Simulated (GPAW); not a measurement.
# TePb (Pm-3m) in GPAW: notebook

One crystal, TePb, is run at these levels: PBE, PBE+D3(BJ), PBE+D4; tasks: single point, relaxation of cell and atoms.

Program: GPAW 26.7.0. These are calculated values, not measurements. Logs are shortened: lines on timing, memory, paths and dates and some standing lists are left out, and cuts for length are marked. The log counts tension as positive stress, the text compression.

## Step 1: The structure

The structure is cubic, space group Pm-3m (No. 221). Conventional cell: a = 4.002 Å, b = 4.002 Å, c = 4.002 Å, α = 90.00°, β = 90.00°, γ = 90.00°. Pb (site symmetry m-3m) has 8 Te at 3.47 Å as nearest neighbours. Te (site symmetry m-3m) is surrounded by 8 Pb at 3.47 Å.

Measurements of this composition are mostly on another form, of space group No. 225.

## Step 2: Single point, PBE

Input file run.py:

```python
from ase.dft.bandgap import bandgap
from ase.io import read, write
from ase.units import GPa
from gpaw import GPAW, PW

atoms = read('POSCAR')

calc = GPAW(mode=PW(600),
            xc='PBE',
            kpts={'size': (7, 7, 7), 'gamma': True},
            occupations={'name': 'methfessel-paxton', 'order': 0, 'width': 0.028000000000000004},
            nbands=19,
            convergence={'density': 1e-05, 'energy': 1e-05},
            maxiter=150,
            txt='gpaw.txt')
atoms.calc = calc
energy = atoms.get_potential_energy()
forces = atoms.get_forces()
stress = atoms.get_stress()
calc.write('gs.gpw')
write('result.traj', atoms)
print(f'Energy: {energy:.6f} eV')
print('Forces (eV/A):')
print(forces.round(4))
print('Stress (GPa):', (stress / GPa).round(3))
print('Fermi level:', round(calc.get_fermi_level(), 4), 'eV')
print(f'Gap: {bandgap(calc)[0]:.4f} eV, direct: {bandgap(calc, direct=True)[0]:.4f} eV')
```

Input file POSCAR:

```
TePb
1.0
    4.0022870000      0.0000000000      0.0000000000
    0.0000000000      4.0022870000      0.0000000000
    0.0000000000      0.0000000000      4.0022870000
Pb Te
1 1
Direct
    0.0000000000      0.0000000000      0.0000000000
    0.5000000000      0.5000000000      0.5000000000
```

Potentials or basis: GPAW PAW data sets (gpaw-data 1.2.1), pw.

On the command line:

```sh
OMP_NUM_THREADS=1 python run.py
```

gpaw.txt:

```text
__  _  _
 | _ |_)|_||  |
 |__||  | ||/\| - 26.7.0

Input parameters:
  mode=PW(ecut=600.0),
  convergence={'density': 1e-05, 'energy': 1e-05},
  kpts=MonkhorstPack(size=(7, 7, 7), gamma=True),
  maxiter=150,
  nbands=19,
  occupations=Occupations(name='methfessel-paxton', order=0, width=0.028000000000000004),
  xc=XC(name='PBE')

Diagonalizing LCAO Hamiltonian
Converting LCAO to pw mode
   .---------.
  /|         |
 * |         |
 | |         |
 | |   Te    |
 | .---------.
 |/         /
 Pb--------*

Atoms  # Å, Bohr magnetons
|   | symbol |        x |        y |        z |    initial magnetic moments |
|---|--------|----------|----------|----------|-----------------------------|
| 0 |     Pb | 0.000000 | 0.000000 | 0.000000 | ( 0.0000,  0.0000,  0.0000) |
| 1 |     Te | 2.001143 | 2.001143 | 2.001143 | ( 0.0000,  0.0000,  0.0000) |

Unit cell  # Å
| periodic |        x |        y |        z |  lengths |    angles |
|----------|----------|----------|----------|----------|-----------|
|      yes | 4.002287 | 0.000000 | 0.000000 | 4.002287 | 90.000000 |
|      yes | 0.000000 | 4.002287 | 0.000000 | 4.002287 | 90.000000 |
|      yes | 0.000000 | 0.000000 | 4.002287 | 4.002287 | 90.000000 |

Number of symmetries: 48
Symmetry operations  # r_c * U_cc + t_c -> r_c
|    | kind |            matrix            |
|----|------|------------------------------|
|  0 |  E   |  1, 0, 0,  0, 1, 0,  0, 0, 1 |
|  1 |  σ   |  1, 0, 0,  0, 1, 0,  0, 0,-1 |
|  2 |  σ   |  1, 0, 0,  0, 0, 1,  0, 1, 0 |
|  3 |  C4  |  1, 0, 0,  0, 0, 1,  0,-1, 0 |
|  4 |  C4  |  1, 0, 0,  0, 0,-1,  0, 1, 0 |
|  5 |  σ   |  1, 0, 0,  0, 0,-1,  0,-1, 0 |
|  6 |  σ   |  1, 0, 0,  0,-1, 0,  0, 0, 1 |
|  7 |  C2  |  1, 0, 0,  0,-1, 0,  0, 0,-1 |
|  8 |  σ   |  0, 1, 0,  1, 0, 0,  0, 0, 1 |
|  9 |  C2  |  0, 1, 0,  1, 0, 0,  0, 0,-1 |
| 10 |  C3  |  0, 1, 0,  0, 0, 1,  1, 0, 0 |
| 11 |  S6  |  0, 1, 0,  0, 0, 1, -1, 0, 0 |
| 12 |  S6  |  0, 1, 0,  0, 0,-1,  1, 0, 0 |
| 13 |  C3  |  0, 1, 0,  0, 0,-1, -1, 0, 0 |
| 14 |  C4  |  0, 1, 0, -1, 0, 0,  0, 0, 1 |
| 15 |  S4  |  0, 1, 0, -1, 0, 0,  0, 0,-1 |
| 16 |  C3  |  0, 0, 1,  1, 0, 0,  0, 1, 0 |
| 17 |  S6  |  0, 0, 1,  1, 0, 0,  0,-1, 0 |
| 18 |  σ   |  0, 0, 1,  0, 1, 0,  1, 0, 0 |
| 19 |  C4  |  0, 0, 1,  0, 1, 0, -1, 0, 0 |
| 20 |  C2  |  0, 0, 1,  0,-1, 0,  1, 0, 0 |
| 21 |  S4  |  0, 0, 1,  0,-1, 0, -1, 0, 0 |
| 22 |  S6  |  0, 0, 1, -1, 0, 0,  0, 1, 0 |
| 23 |  C3  |  0, 0, 1, -1, 0, 0,  0,-1, 0 |
| 24 |  S6  |  0, 0,-1,  1, 0, 0,  0, 1, 0 |
| 25 |  C3  |  0, 0,-1,  1, 0, 0,  0,-1, 0 |
| 26 |  C4  |  0, 0,-1,  0, 1, 0,  1, 0, 0 |
| 27 |  σ   |  0, 0,-1,  0, 1, 0, -1, 0, 0 |
| 28 |  S4  |  0, 0,-1,  0,-1, 0,  1, 0, 0 |
| 29 |  C2  |  0, 0,-1,  0,-1, 0, -1, 0, 0 |
| 30 |  C3  |  0, 0,-1, -1, 0, 0,  0, 1, 0 |
| 31 |  S6  |  0, 0,-1, -1, 0, 0,  0,-1, 0 |
| 32 |  C4  |  0,-1, 0,  1, 0, 0,  0, 0, 1 |
| 33 |  S4  |  0,-1, 0,  1, 0, 0,  0, 0,-1 |
| 34 |  S6  |  0,-1, 0,  0, 0, 1,  1, 0, 0 |
| 35 |  C3  |  0,-1, 0,  0, 0, 1, -1, 0, 0 |
| 36 |  C3  |  0,-1, 0,  0, 0,-1,  1, 0, 0 |
| 37 |  S6  |  0,-1, 0,  0, 0,-1, -1, 0, 0 |
| 38 |  σ   |  0,-1, 0, -1, 0, 0,  0, 0, 1 |
| 39 |  C2  |  0,-1, 0, -1, 0, 0,  0, 0,-1 |
| 40 |  σ   | -1, 0, 0,  0, 1, 0,  0, 0, 1 |
| 41 |  C2  | -1, 0, 0,  0, 1, 0,  0, 0,-1 |
| 42 |  C2  | -1, 0, 0,  0, 0, 1,  0, 1, 0 |
| 43 |  S4  | -1, 0, 0,  0, 0, 1,  0,-1, 0 |
| 44 |  S4  | -1, 0, 0,  0, 0,-1,  0, 1, 0 |
| 45 |  C2  | -1, 0, 0,  0, 0,-1,  0,-1, 0 |
| 46 |  C2  | -1, 0, 0,  0,-1, 0,  0, 0, 1 |
| 47 |  i   | -1, 0, 0,  0,-1, 0,  0, 0,-1 |

BZ-sampling:
  Number of BZ points: 343
  Number of IBZ points: 20

  Monkhorst-Pack size: [7, 7, 7]
  Monkhorst-Pack shift: [0, 0, 0]

K-points  # in reciprocal-cell coordinates
|     |                                coordinates |     weight |
|-----|--------------------------------------------|------------|
|   0 | (  0.00000000,   0.00000000,   0.00000000) | 0.00291545 |
|   1 | (  0.14285714,   0.00000000,   0.00000000) | 0.01749271 |
|   2 | (  0.14285714,   0.14285714,   0.00000000) | 0.03498542 |
|   3 | (  0.14285714,   0.14285714,   0.14285714) | 0.02332362 |
|   4 | (  0.28571429,   0.00000000,   0.00000000) | 0.01749271 |
|   5 | (  0.28571429,   0.14285714,   0.00000000) | 0.06997085 |
|   6 | (  0.28571429,   0.14285714,   0.14285714) | 0.06997085 |
|   7 | (  0.28571429,   0.28571429,   0.00000000) | 0.03498542 |
|   8 | (  0.28571429,   0.28571429,   0.14285714) | 0.06997085 |
|   9 | (  0.28571429,   0.28571429,   0.28571429) | 0.02332362 |
| ... |                                            |            |
|  19 | (  0.42857143,   0.42857143,   0.42857143) | 0.02332362 |

Plane wave coefficients: 2170
Cutoff: 600.0 eV

Spin-components: 1 (collinear spins)
Bands:           19
Projectors:      11
Spin-degeneracy: 2
Datatype:        complex128

Parallelization:
  kpt:    1
  domain: 1
  band:   1

Density:
  Valence electrons: 20.0
  Components: 1
  Grid points: [24 24 24]
  Charge: 0.0  # |e|

Potential:
  Grid points: [24 24 24]

species:
  Pb:
    name:    Lead
    Z:       82.0
    valence: 14
    core:    68
    charge:  0.0  # [|e|]
    compensation charges:
      type: gauss
      rc: 0.38  # [Å]
      lmax: 2
    cutoffs:
      filter: 2.36  # [Å]
      core: 2.43  # [Å]
    projectors
    | kind |    occ | energy [eV] | rcut [Å] |
    |------|--------|-------------|----------|
    |   6s |  2.000 |     -11.969 |    1.259 |
    |   6p |  2.000 |      -3.506 |    1.275 |
    |   5d | 10.000 |     -21.211 |    1.217 |
    |    s |        |      15.243 |    1.259 |
    |    p |        |      23.705 |    1.275 |
    |    d |        |       6.001 |    1.217 |

    Using partial waves for Pb as LCAO basis

  Te:
    name:    Tellurium
    Z:       52.0
    valence: 6
    core:    46
    charge:  0.0  # [|e|]
    compensation charges:
      type: gauss
      rc: 0.36  # [Å]
      lmax: 2
    cutoffs:
      filter: 2.09  # [Å]
      core: 3.17  # [Å]
    projectors
    | kind |    occ | energy [eV] | rcut [Å] |
    |------|--------|-------------|----------|
    |   5s |  2.000 |     -15.089 |    1.180 |
    |   5p |  4.000 |      -5.955 |    1.196 |
    |    s |        |      12.123 |    1.180 |
    |    p |        |      21.256 |    1.196 |
    |    d |        |       0.000 |    1.238 |

    Using partial waves for Te as LCAO basis

Reference energy: -752065.146798  # eV

eigensolver:
  PPCG
  Converge bands: occupied
  niter=2

density mixing:
  MSR1-Mixer
  Pratt-step length: 0.05
  Maximum mixing coefficient: 0.75
  Old densities: 10
  SVD Regularization: 0.005
  Good broyden scale: 1.0
  Trust region scale: 1.0
  Backstep threshold: 4.0
  History deletion threshold: 6.0
  Fourier metric: weight=20.0, sigma=0.015

occupation numbers:
  Methfessel-Paxton:
    width: 0.0280  # eV
    order: 0

poisson solver:
  ecut: 4800.0  # eV

xc functional:
  name: PBE with 2 nearest neighbor stencil

convergence criteria:
- Maximum integral of absolute [dens]ity change: 1e-05 electrons / valence electron
- Maximum [total energy] change in last 3 cyles: 1e-05 eV / valence electron
- Maximum integral of absolute [eigenst]ate change: 4e-08 eV^2 / valence electron
maximum number of iterations: 150

SCF iterations
|iter     | |      energy | eigst |  dens |
|---------|-|-------------|-------|-------|
|iter:   1| |   -7.547007 | -0.24 |       |
|iter:   2| |   -7.500604 | -2.03 | -1.30 |
|iter:   3| |   -7.344145 | -1.98 | -1.34 |
|iter:   4| |   -7.345110 | -3.72 | -1.95 |
|iter:   5| |   -7.344542 | -3.41 | -2.04 |
|iter:   6| |   -7.342050 | -4.05 | -2.13 |
|iter:   7| |   -7.341781 | -5.50 | -2.69 |
|iter:   8| |   -7.341777 | -6.57 | -3.55 |
|iter:   9| |   -7.341774c| -7.81c| -3.86 |
|iter:  10| |   -7.341772c| -7.84c| -4.23 |
|iter:  11| |   -7.341772c| -8.25c| -4.68 |
|iter:  12| |   -7.341772c| -8.66c| -5.84c|

Converged in 12 steps
Energy contributions relative to reference atoms: (reference = -752065.146798)

Energy contributions:
  Kinetic:          14.732491
  Coulomb:         -15.378301
  Zero:              0.129295
  External:          0.000000
  Xc:               -6.824208
  Entropy:          -0.002097
  Spinorbit:         0.000000
  ----------------------------
  Free energy:      -7.342820
  Extrapolated:     -7.341772

dipole moment: (-16.904900, -16.904900, -16.904900)  # |e|*Ang

Fermi level: 6.429
Eigenvalues  # (at kpt = [0.000, 0.000, 0.000])
| band index |      eig [eV] | occ [0-2] |
|------------|---------------|-----------|
|          0 |       -10.726 |     2.000 |
|        ... |               |           |
|          2 |       -10.647 |     2.000 |
|          3 |       -10.647 |     2.000 |
|          4 |       -10.647 |     2.000 |
|          5 |        -5.699 |     2.000 |
|          6 |        -0.282 |     2.000 |
|          7 |         4.856 |     2.000 |
[... 9 lines left out ...]
|         17 |        17.634 |     0.000 |
|         18 |        17.634 |     0.000 |

No gap
No difference between direct/indirect transitions

Forces  # eV/Ang
|        x |        y |       z |
|----------|----------|---------|
|  0.00000 | -0.00000 | 0.00000 |  # Pb   0
| -0.00000 | -0.00000 | 0.00000 |  # Te   1

Stress tensor  # eV/Ang^3
|         x |         y |        z |
|-----------|-----------|----------|
|  0.001068 | -0.000000 | 0.000000 |
| -0.000000 |  0.001068 | 0.000000 |
|  0.000000 |  0.000000 | 0.001068 |

# Writing to gs.gpw (mode='')
```

Wall time 17 s (1 thread of Arm Neoverse V1, shared host); peak memory 0.16 GiB.

What came out:

```yaml
Free_energy: -7.3428 eV
Pressure: -0.2 GPa
Band_gap_on_the_k_mesh: none (metal or under the smearing width)
```

Spin-orbit coupling is left out, which matters for the levels of Pb, Te.

## Step 3: Relaxation of cell and atoms, PBE+D3(BJ)

Input file run.py:

```python
from ase.calculators.mixing import SumCalculator
from ase.filters import FrechetCellFilter
from ase.io import read, write
from ase.optimize import LBFGS
from dftd3.ase import DFTD3
from gpaw import GPAW, PW

atoms = read('TePb.xyz')

calc = GPAW(mode=PW(600),
            xc='PBE',
            kpts={'size': (7, 7, 7), 'gamma': True},
            occupations={'name': 'fermi-dirac', 'width': 0.05},
            nbands=19,
            convergence={'density': 1e-05, 'forces': 0.0001},
            maxiter=150,
            txt='gpaw.txt')
atoms.calc = SumCalculator([calc, DFTD3(method='pbe', damping='d3bj')])
opt = LBFGS(FrechetCellFilter(atoms), trajectory='relax.traj', logfile='-')
done = opt.run(fmax=0.02, steps=100)
calc.write('gs.gpw')
write('result.traj', atoms)
print('Converged:', done)
print('Cell:', atoms.cell.cellpar().round(4))
print('Volume:', round(atoms.get_volume(), 4))
print(atoms.get_scaled_positions().round(5))
```

Input file TePb.xyz:

```xyz
2
Lattice="4.0022870000 0.0000000000 0.0000000000 0.0000000000 4.0022870000 0.0000000000 0.0000000000 0.0000000000 4.0022870000" Properties=species:S:1:pos:R:3 pbc="T T T"
Pb     0.0000000000      0.0000000000      0.0000000000
Te     2.0011435000      2.0011435000      2.0011435000
```

Potentials or basis: GPAW PAW data sets (gpaw-data 1.2.1), pw.

On the command line:

```sh
OMP_NUM_THREADS=1 python run.py
```

Run time: 87 s. Hardware: 1 thread of Arm Neoverse V1, shared host; peak memory 0.21 GiB.

It converged, with:

```yaml
Free_energy: -8.2206 eV
Relaxed_volume: 30.22 Å³/atom
Relaxed_cell: a = 3.925 Å, b = 3.925 Å, c = 3.925 Å, α = 90.00°, β = 90.00°, γ = 90.00°
Space_group_after_relaxing_to_0.05_Å: Pm-3m (No. 221)
Energy_gained_by_relaxing: 12.2 meV/atom
Ionic_steps: 6
Pressure_after_relaxing: 0.0 GPa
Band_gap_on_the_k_mesh: none (metal or under the smearing width)
Dispersion_energy_per_atom: -0.446 eV
```

The path:
```
step  energy change (eV)  largest force (eV/Å)  pressure (GPa)  volume (Å³)
   1              0.0000                0.0000           -1.84        64.11
   2             -0.0056                0.0000           -1.81        63.61
   3              0.4616                0.0000           15.98        47.98
   4             -0.0231                0.0000           -0.60        61.31
   5             -0.0244                0.0000           -0.13        60.63
   6             -0.0244                0.0000            0.00        60.45
```

Final structure:
```
CELL_PARAMETERS angstrom
3.92454 0.00000 0.00000
0.00000 3.92454 0.00000
0.00000 0.00000 3.92454
ATOMIC_POSITIONS crystal
Pb 0.00000 0.00000 0.00000
Te 0.50000 0.50000 0.50000
```

Levels at points of the mesh, in eV from the Fermi level:
| k point | band 7 | band 8 | band 9 | band 10 | band 11 | band 12 | band 13 | band 14 |
| --- | --- | --- | --- | --- | --- | --- | --- | --- |
| (0.00, 0.00, 0.00) | -6.47 | -1.67 | -1.67 | -1.67 | 3.99 | 3.99 | 5.66 | 5.66 |

Caveat: the real-space grid changes only in steps as the cell moves; pairwise dispersion overbinds metals, which lowers pressure and volume. Spin-orbit coupling is left out, which matters for the levels of Pb, Te.

(Part 1 of 2 ends here.)
